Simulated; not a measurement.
Relaxed bulk Na$_{4}$Br$_{2}$O:

```
Na Br O
1.0
    -2.27818    2.27818    7.53119
     2.27818   -2.27818    7.53119
     2.27818    2.27818   -7.53119
Na Br O
4 2 1
Direct
  0.15187 0.15187 0.00000
  0.84813 0.84813 0.00000
  0.50000 0.00000 0.50000
  0.00000 0.50000 0.50000
  0.34871 0.34871 0.00000
  0.65129 0.65129 0.00000
  0.00000 0.00000 0.00000
```

Miller indices refer to the conventional cell of I4/mmm (No. 139), a = 4.556 Å, b = 4.556 Å, c = 15.062 Å, α = 90.00°, β = 90.00°, γ = 90.00°. The bulk's gap is 2.00 eV.

The (001) slab of 4 planes, 7.5 Å thick with 15 Å of vacuum as cut; outer planes Na2O (top) and Na2O (bottom).

The calculation used an electronic-structure code, DFT PBE, scalar-relativistic, plane waves, PAW. Cutoff 420 eV; k points 6×6×1 on the computed 10-atom cell (Γ-centred); Gaussian smearing, width 0.05 eV; no spin polarisation. A dipole correction removes the field between periodic images along c.

The slab isn't stoichiometric (Na3BrO), so its surface energy depends on the chemical potentials and isn't given.

Results for the relaxed slab:

| Item | Value |
| --- | --- |
| Gap of the slab on the mesh | 1.70 eV |

Relaxation lowers the energy by 0.008 J/m² a face; the largest move is 0.052 Å.

```json
{"plane (bottom to top)": "1", "atoms": "Na2O", "spacing to next, bulk (Å)": "2.283", "relaxed (Å)": "2.277", "change (%)": "-0.3", "rumpling (Å)": "0.072"}
{"plane (bottom to top)": "2", "atoms": "NaBr", "spacing to next, bulk (Å)": "2.965", "relaxed (Å)": "2.969", "change (%)": "+0.1", "rumpling (Å)": "0.069"}
{"plane (bottom to top)": "3", "atoms": "NaBr", "spacing to next, bulk (Å)": "2.283", "relaxed (Å)": "2.277", "change (%)": "-0.3", "rumpling (Å)": "0.069"}
{"plane (bottom to top)": "4", "atoms": "Na2O", "spacing to next, bulk (Å)": "", "relaxed (Å)": "", "change (%)": "", "rumpling (Å)": "0.072"}
```

Time and hardware: 7 of the runs behind this took 2.2 to 39 s of wall time each (median 15 s), on 1 to 4 threads of Arm Neoverse V2 (where recorded). Among them: PBE single point (2 runs, 7 to 10 atoms), 11 to 15 s each on one thread; PBE cell relaxation (7 atoms), 25 s on 4 threads; PBE relaxation (10 atoms), 36 s on one thread. The times give a sense of scale, and aren't a controlled comparison. Some hosts were shared, so the times are rough. The program was a development build.
